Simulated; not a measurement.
# Ga2O3 (P1): notebook

Aim: see how the results for Ga2O3 move with the level of theory and the settings. Levels: LDA, PBEsol, r2SCAN. Tasks: projected density of states.

All numbers are computed with an electronic-structure code; they aren't measurements. Logs are shortened: lines on timing, memory, paths and dates and some standing lists are left out, and cuts for length are marked.

## (1) The cell of the first run

The typed cell holds 10 atoms: a = 5.194 Å, b = 5.408 Å, c = 5.506 Å, α = 56.08°, β = 53.68°, γ = 54.68°.

## (2) Projected density of states, LDA (cell sheared at random, sigma 0.03, atoms nudged by 0.01 Å)

input.yaml

```yaml
crystal:
  lattice:
    - [2.31792125, 1.25812645, 4.47426622]
    - [-2.55099343, 1.42869694, 4.54915012]
    - [0.0311823, -3.00436059, 4.61370793]
  atoms:
    - { symbol: Ga, position: [0.35532441, 0.35765176, 0.35486328] }
    - { symbol: Ga, position: [0.14258232, 0.14427422, 0.14809317] }
    - { symbol: Ga, position: [0.64684635, 0.64193288, 0.64522376] }
    - { symbol: Ga, position: [0.85928943, 0.85230765, 0.85449679] }
    - { symbol: O, position: [0.55159001, 0.94817659, 0.25058366] }
    - { symbol: O, position: [0.2498911, 0.55249629, 0.94857095] }
    - { symbol: O, position: [0.94469321, 0.25448621, 0.54970061] }
    - { symbol: O, position: [0.44761172, 0.05485042, 0.74694518] }
    - { symbol: O, position: [0.74921867, 0.44349733, 0.05594139] }
    - { symbol: O, position: [0.05295279, 0.75032667, 0.44558121] }
hamiltonian:
  xc: lda
  pseudopotentials: { kind: paw }
kpoints:
  mp_grid: { grid: [7, 7, 6] }
scf:
  occupations: { method: fermi_dirac, width: 0.05 }
  n_extra_bands: 25
output:
  forces: true
  stress: true
  eigenvalues: true
  dos: { projected: true, de: 0.05, nscf_kmesh: { grid: [11, 11, 9] } }
```

Potentials or basis: built-in PAW.

On the command line:

```sh
$ dft run input.yaml --threads 4 --pin off --max-ram 11264MiB --backend cpu --events-out ev --progress --plain --runs-dir out
```

What it wrote:

```text
Warning: RAYON_NUM_THREADS=4 ignored (pool sized by the plan → 4); use --threads N
scf.n_extra_bands = 25 over 44 filled bands (N_el = 88.0): the run solves 69 bands
Engine: dft, aarch64-unknown-linux-gnu
Pseudopotentials: kind: paw
Pseudopotential: Ga, paw, valence charge 13, recommended cutoff 420 eV (normal), Ga.paw
Pseudopotential: O, paw, valence charge 6, recommended cutoff 420 eV (normal), O.paw
Functional definition: SPW92
  exchange = slater_x
  correlation = pw_c
Crystal: 10 atoms, lattice volume = 96.036 Å³
Basis set: ecut = 420 eV, 1867 PW (Γ)
Bands: 69, of which v1, the nominal top of the filled ones, is band 44 counted from 1 (43 counted from 0)
Symmetry: 1 space group operations
Space group: P1 (ITA 1), of the structure as read, at distance tolerance 4.6e-5 Å
k-points: 148 of 294 (time reversal used)
Non-local potential: Ga, projectors of the file, l = 0: 2, l = 1: 2, l = 2: 3, l = 3: 1
Non-local potential: O, projectors of the file, l = 0: 2, l = 1: 2, l = 2: 1
PAW form: soft (Blöchl's): semilocal exchange-correlation on the pseudo side does not see the compensation charge
PAW frozen core: Ga, regenerated for the run's functional, and the local potential with it (the file was generated under x = pbe(κ = 0.804, μ = 0.2195149727645171), c = pbe(β = 0.06672455060314922))
PAW frozen core: O, regenerated for the run's functional, and the local potential with it (the file was generated under x = pbe(κ = 0.804, μ = 0.2195149727645171), c = pbe(β = 0.06672455060314922))
PAW one-centre angular grid: Ga, 590 points (default); XC on 64 Gauss nodes
PAW one-centre angular grid: O, 110 points (default); XC on 64 Gauss nodes
Initial density: superposition of atomic densities (neutral atoms: chi_scale 0, normalization atom), corrected by the library's trained network
Initial wavefunctions: pseudopotential atomic-orbital guess
Functional: x = slater, c = lda
SCF iter   1: F=—  HF=-18163.561031 eV  |F-HF|=—  |Δ(HF+E_count)|=         —  Δρ=2.02e-2  dr2=3.16e-1  ethr=1.77e-3  ⟨swp⟩=5.3  Hψ=39331  notcnv=0  defer=520
preconditioner: auto → Resta (q_TF=auto, 2.689 Å⁻¹)  ε∞=3.6  [insulator: Δε(μ)=2.422 eV  Ē_g=22.060 eV  σ=0.050 eV  W_gap=1.00  n_scr=26 (ndim 8)  ℏωp=35.5 eV  f_vac=0.017  D(μ)=0.00/eV (n_scr^D=0)  ε∞_Penn≈3.6]
SCF iter   2: F=—  HF=-18163.469125 eV  |F-HF|=—  |Δ(HF+E_count)|=   9.19e-2  Δρ=4.41e-3  dr2=6.12e-3  ethr=3.59e-4  ⟨swp⟩=2.0  Hψ=13875  notcnv=0  defer=2872
SCF iter   3: F=—  HF=-18163.467446 eV  |F-HF|=—  |Δ(HF+E_count)|=   1.68e-3  Δρ=2.04e-3  dr2=1.90e-3  ethr=6.95e-6  ⟨swp⟩=2.9  Hψ=14450  notcnv=0  defer=2872
SCF iter   4: F=—  HF=-18163.466966 eV  |F-HF|=—  |Δ(HF+E_count)|=   4.80e-4  Δρ=6.15e-4  dr2=1.86e-4  ethr=2.16e-6  ⟨swp⟩=2.1  Hψ=12491  notcnv=0  defer=2872
SCF iter   5: F=—  HF=-18163.466810 eV  |F-HF|=—  |Δ(HF+E_count)|=   1.56e-4  Δρ=1.02e-4  dr2=6.22e-6  ethr=2.12e-7  ⟨swp⟩=2.0  Hψ=13436  notcnv=0  defer=2872
SCF iter   6: F=—  HF=-18163.466812 eV  |F-HF|=—  |Δ(HF+E_count)|=   2.05e-6  Δρ=4.86e-5  dr2=1.62e-6  ethr=7.07e-9  ⟨swp⟩=2.0  Hψ=13235  notcnv=0  defer=2872
SCF iter   7: F=—  HF=-18163.466811 eV  |F-HF|=—  |Δ(HF+E_count)|=   4.15e-7  Δρ=1.18e-5  dr2=1.20e-7  ethr=1.85e-9  ⟨swp⟩=2.0  Hψ=13244  notcnv=0  defer=2872
SCF iter   8: F=-18163.466811 eV  HF=-18163.466811 eV  |F-HF|=4.15e-10  |Δ(HF+E_count)|=   1.00e-8  Δρ=3.04e-6  dr2=9.41e-9  ethr=1.14e-10  ⟨swp⟩=9.3  Hψ=48445  notcnv=0
SCF 1 converged in 8 iterations: F = -18163.466811 eV  dr2 = 9.41e-9
NSCF: frozen V_eff on 545 k-points
SCF converged after 8 iterations
Free energy (F): -18163.466811 eV
Harris-Foulkes:  -18163.466811 eV  (|F-HF|=4.15e-10)
Internal energy: -18163.466811 eV  (E = F + TS)
E sigma→0 (E₀):  -18163.466811 eV
Fermi energy:    10.437299 eV
--- Per-component energies (eV) ---
  E_band       = -17.701560
  E_kinetic    = 1518.762218
  E_local      = -8523.899301  (includes V_loc(G=0)·N_el)
  E_nonlocal   = 2041.890951
  E_hartree    = 3840.274785
  E_xc         = -705.355350
  E_vxc        = -789.163005  (∫ρ·V_xc dr)
  E_paw        = -8575.212026  (= ΣΔE_a)
  E_vpaw       = -1945.860441  (= ΣTr[D̂ρ^β])
  E_aug_tail   = 0.014457  (compensation charges beyond the density's cutoff)
  E_ewald      = -7767.437994
  E_core_change = 7.495449  (= ΣΔE_core)
  E_smearing   = -0.000000  (= −TS)
  E_closure    = 0.000000  (closes the sum)
  Σ components = -18163.466811   (vs F -18163.466811, Δ=0.00e0)
--- Forces (eV/Å), atoms counted from 1 ---
  atom   1  Ga     0.49400951    -0.69047829    -0.31092885
  atom   2  Ga     0.19542190     0.05387677     0.08467821
  atom   3  Ga    -0.71774056     0.48394497     0.15306204
  atom   4  Ga    -0.38445746     0.12807608    -0.09468241
  atom   5  O      0.22762258     0.17542046    -0.07234528
  atom   6  O     -0.10297381    -0.09096896    -0.16649775
  atom   7  O      0.17284104    -0.17024565    -0.08861899
  atom   8  O     -0.06865306    -0.35357692     0.06426788
  atom   9  O      0.07982184     0.59477301     0.28494267
  atom  10  O      0.10410857    -0.13082083     0.14612211
  max |Σ_I F_I| component: 6.29e-7 eV/Å
--- Stress (GPa, compression-positive) ---
        4.074431       9.658292       3.564023
        9.658292      -4.945367       5.380461
        3.564023       5.380461      -7.619110
  P = ⅓ Tr σ = -2.8300 GPa (-28.300 kbar)
--- Band table (eV; the first three rows and the last of 148) ---
  k-point 0: bands = ["-9.9884", "-8.0484", "-8.0195", "-7.9949", "-7.6691", "-7.5571", "-3.9587", "-3.8702", "-3.8407", "-3.8003", "-3.7352", "-3.7047", "-3.6976", "-3.6516", "-3.6281", "-3.6190", "-3.5590", "-3.5482", "-3.5164", "-3.4898", "-3.4658", "-3.4297", "-3.2295", "-3.1655", "-2.6037", "-2.4468", "1.4407", "2.3329", "3.4773", "3.5825", "4.5541", "4.7750", "5.2418", "5.3658", "5.5343", "7.6502", "7.9061", "8.1343", "8.3487", "8.4197", "8.5206", "8.5510", "8.8484", "8.8996", "11.6854", "15.3692", "15.6227", "17.7706", "18.2259", "18.9919", "19.1484", "19.4244", "19.7257", "20.1485", "20.9124", "21.2680", "22.3064", "22.3881", "22.8205", "22.8847", "25.1685", "25.4167", "26.0266", "26.4972", "27.3398", "28.2411", "29.0084", "29.0502", "29.7491"]
  k-point 1: bands = ["-9.8666", "-8.1634", "-8.0307", "-7.9995", "-7.6916", "-7.5766", "-3.9384", "-3.8611", "-3.8294", "-3.7905", "-3.7386", "-3.7179", "-3.6802", "-3.6493", "-3.6253", "-3.6190", "-3.5729", "-3.5603", "-3.5227", "-3.4884", "-3.4541", "-3.3969", "-3.2419", "-3.1894", "-2.7084", "-2.5102", "1.5993", "2.3216", "3.1304", "4.0422", "4.2435", "5.0575", "5.4323", "5.8713", "6.1320", "7.0027", "7.6341", "7.8712", "8.0176", "8.3073", "8.3831", "8.4868", "8.8211", "8.8861", "12.4996", "15.3232", "15.9470", "17.3797", "17.9834", "18.3928", "19.2143", "19.7880", "20.2575", "20.5029", "20.7442", "21.3067", "22.2209", "22.4149", "22.7096", "22.7493", "24.5277", "25.4826", "25.6313", "26.1983", "27.2184", "27.2628", "28.0927", "28.4019", "29.6537"]
  k-point 2: bands = ["-9.5246", "-8.5293", "-8.0323", "-8.0049", "-7.7263", "-7.6156", "-3.8916", "-3.8385", "-3.7992", "-3.7688", "-3.7429", "-3.7286", "-3.6706", "-3.6566", "-3.6339", "-3.6213", "-3.5766", "-3.5743", "-3.5360", "-3.4861", "-3.4562", "-3.3636", "-3.2571", "-3.1693", "-2.8882", "-2.6873", "1.9315", "2.5935", "2.6726", "4.1272", "4.7530", "5.5320", "5.6220", "6.1600", "6.7877", "6.8635", "7.0536", "7.2247", "7.7646", "7.9852", "8.1686", "8.1988", "8.7801", "8.8918", "13.9532", "15.2089", "15.8931", "16.5721", "17.8563", "18.2708", "19.3604", "20.0580", "20.2709", "20.4496", "21.3662", "21.5066", "21.9525", "22.1931", "22.6306", "23.0012", "24.0182", "24.2845", "25.0637", "25.6033", "26.4315", "26.5523", "28.1028", "28.5879", "29.6264"]
  k-point 147: bands = ["-8.9590", "-8.7140", "-8.2163", "-8.0427", "-7.9473", "-7.6599", "-3.8682", "-3.8451", "-3.7944", "-3.7528", "-3.7458", "-3.7315", "-3.7069", "-3.6971", "-3.6278", "-3.6241", "-3.6032", "-3.5769", "-3.5119", "-3.4831", "-3.4577", "-3.4429", "-3.2712", "-3.1998", "-2.9163", "-2.6850", "2.0743", "2.4257", "3.3842", "3.8749", "4.9157", "5.1396", "5.9566", "6.2600", "6.6793", "6.9588", "7.1178", "7.4161", "7.8124", "7.9222", "8.0252", "8.4503", "8.5505", "8.5895", "15.0070", "15.1899", "15.8250", "16.0524", "17.9777", "18.6866", "19.0160", "19.7971", "20.1926", "20.5093", "20.9066", "21.3576", "21.8424", "22.1377", "22.5864", "22.9619", "23.6650", "24.1089", "25.0391", "25.1303", "25.8627", "26.3720", "28.0848", "28.3396", "28.6682"]
```

Wall time 2 min (4 threads of Arm Neoverse V2, shared host); peak memory 1.7 GiB.

Results:

| Property | Result |
| --- | --- |
| Free energy | -18163.4668 eV |
| Pressure | -2.8 GPa |
| Largest force | 0.904 eV/Å |
| Band gap on the k mesh | 2.60 eV, indirect (least direct gap 2.79 eV) |

Forces on the atoms (eV/Å):
```
Ga   0.494 -0.690 -0.311
Ga   0.195  0.054  0.085
Ga  -0.718  0.484  0.153
Ga  -0.384  0.128 -0.095
O    0.228  0.175 -0.072
O   -0.103 -0.091 -0.166
O    0.173 -0.170 -0.089
O   -0.069 -0.354  0.064
O    0.080  0.595  0.285
O    0.104 -0.131  0.146
```

Levels at points of the mesh, in eV from the valence-band top:
| k point | band 40 | band 41 | band 42 | band 43 | band 44 | band 45 | band 46 | band 47 | band 48 | band 49 |
| --- | --- | --- | --- | --- | --- | --- | --- | --- | --- | --- |
| (0.00, 0.00, 0.00) | -0.67 | -0.57 | -0.54 | -0.24 | -0.19 | 2.60 | 6.28 | 6.54 | 8.68 | 9.14 |
| (0.00, 0.00, -0.50) | -1.43 | -1.31 | -1.16 | -0.35 | -0.20 | 5.97 | 6.25 | 6.36 | 6.49 | 9.18 |

States per cell in windows of 1 eV (zero at the valence-band top; states under -8 eV left out):
```csv
from (eV),total,O 2p,Ga 4s,Ga 4p,O 2s,Ga 3d
-8.0,0.47,0.27,0.16,0.01,0.01,0.01
-7.0,3.83,2.32,0.99,0.26,0.14,0.11
-6.0,2.60,1.63,0.50,0.23,0.16,0.07
-5.0,4.23,3.04,0.19,0.75,0.15,0.09
-4.0,4.45,3.38,0.16,0.64,0.16,0.08
-3.0,4.90,4.03,0.12,0.52,0.12,0.08
-2.0,7.41,6.61,0.08,0.43,0.09,0.14
-1.0,8.12,7.68,0.03,0.12,0.04,0.17
0.0,0.00,0.00,0.00,0.00,0.00,0.00
1.0,0.00,0.00,0.00,0.00,0.00,0.00
2.0,0.01,0.00,0.01,0.00,0.00,0.00
3.0,0.13,0.02,0.05,0.01,0.04,0.00
4.0,0.35,0.09,0.12,0.04,0.10,0.00
5.0,1.16,0.32,0.44,0.16,0.22,0.00
6.0,4.07,1.09,1.93,0.53,0.39,0.01
7.0,1.94,0.57,0.92,0.22,0.13,0.00
```

Caveat: odd divisions of the mesh miss points on the zone boundary, where band edges often lie, so the gap on the mesh can be too wide; the pressure holds a Pulay correction of +1.1 GPa for the finite cutoff; the PAW data sets come from PBE, with cores solved anew for the run's functional, which leaves a small shift of forces and pressure. A k mesh can miss the band edges.

(Part 1 of 2 ends here.)
